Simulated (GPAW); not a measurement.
A run of GPAW 26.7.0 is set up as follows.

Contents of run.py:

```python
from ase import Atoms
from ase.calculators.mixing import SumCalculator
from ase.eos import EquationOfState
from ase.io import Trajectory
from ase.units import GPa
from dftd4.ase import DFTD4
from gpaw import GPAW, PW

atoms = Atoms(['Cl', 'Na'],
              cell=[[3.50219, 0.0, 0.0],
                    [0.0, 3.50219, 0.0],
                    [0.0, 0.0, 3.50219]],
              scaled_positions=[[0.5, 0.5, 0.5],
                                [0.0, 0.0, 0.0]],
              pbc=True)

traj = Trajectory('eos.traj', 'w')
volumes, energies = [], []
for x in [0.94, 0.96, 0.98, 1.0, 1.02, 1.04, 1.06]:
    a = atoms.copy()
    a.set_cell(atoms.cell * x**(1 / 3), scale_atoms=True)
    calc = GPAW(mode=PW(800),
                xc='MGGA_X_TPSS+MGGA_C_TPSS',
                kpts={'size': (6, 6, 6), 'gamma': True},
                occupations={'name': 'fermi-dirac', 'width': 0.05},
                nbands=15,
                convergence={'density': 1e-05, 'energy': 1e-05},
                eigensolver='davidson',
                maxiter=150,
                txt=f'eos-{x:.2f}.txt')
    a.calc = SumCalculator([calc, DFTD4(method='tpss')])
    energies.append(a.get_potential_energy())
    volumes.append(a.get_volume())
    p = -a.get_stress()[:3].mean() / GPa
    calc.write(f'eos-{x:.2f}.gpw')
    traj.write(a)
    print(f'{x:.2f} {volumes[-1]:10.4f} A^3 {energies[-1]:14.6f} eV {p:9.3f} GPa', flush=True)

v0, e0, B = EquationOfState(volumes, energies, eos='birchmurnaghan').fit()
print(f'V0 = {v0:.4f} A^3, E0 = {e0:.6f} eV, B0 = {B / GPa:.2f} GPa')
```

Potentials or basis: GPAW PAW data sets (gpaw-data 1.2.1), pw.

Launch:

```sh
$ OMP_NUM_THREADS=1 python run.py
```

(1) What does it give for the equilibrium volume?

(2) What does it give for the bulk modulus?

## Answers

(1) 20.58 Å³/atom (rough: see the caveat).

(2) 27 GPa (rough).

Caveat: the PAW data sets were made with another functional, which shifts forces and pressure a little.

Run time: the TPSS+D4 equation of state behind this (2 atoms in its input) took 8.3 min on one thread of Intel Xeon 6975P-C (Granite Rapids). The host was shared with other jobs, which can slow a run.
